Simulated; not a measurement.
A run of the program is set up as follows.

The input input.yaml:

```yaml
crystal:
  lattice:
    - [3.3572416771, 0.0, 0.0]
    - [-1.6786208385, 2.907456579, 0.0]
    - [0.0, 0.0, 11.93195637]
  atoms:
    - { symbol: Nb, position: [0.3333333333, 0.6666666667, 0.09466616] }
    - { symbol: Nb, position: [0.6666666667, 0.3333333333, 0.59466616] }
    - { symbol: Nb, position: [0.6666666667, 0.3333333333, 0.90533384] }
    - { symbol: Nb, position: [0.3333333333, 0.6666666667, 0.40533384] }
    - { symbol: As, position: [0.3333333333, 0.6666666667, 0.75] }
    - { symbol: As, position: [0.6666666667, 0.3333333333, 0.25] }
    - { symbol: C, position: [0.0, 0.0, 0.0] }
    - { symbol: C, position: [0.0, 0.0, 0.5] }
kpoints:
  mp_grid: { grid: [9, 9, 3] }
scf:
  occupations: { method: fermi_dirac, width: 0.05 }
hamiltonian:
  xc: pbesol
  pseudopotentials: { kind: all_electron, lapw: { basis_error: 0.001 } }
output:
  forces: true
  stress: true
  eigenvalues: true
  populations: true
```

Potentials or basis: all-electron LAPW, scalar-relativistic.

Run with:

```console
$ dft run input.yaml --threads 4 --pin off --max-ram 12288MiB --backend cpu --events-out ev --progress --plain --runs-dir out
```

(1) What does it give for the band gap on the k mesh?

(2) What does it give for the Loewdin charges?

(3) Estimate the pressure.

(4) What does it give for the largest force?

## Answers

(1) none (metal or under the smearing width).

(2) Nb +0.42; As -0.13; C -0.59 e.

(3) -7.9 GPa.

(4) 0.357 eV/Å.

The PBEsol single point behind this (8 atoms in its input) took 34 s of wall time on 4 threads of Arm Neoverse V1, with a peak memory of 1 GiB. The host was shared, so the time is rough. The program was a development build.
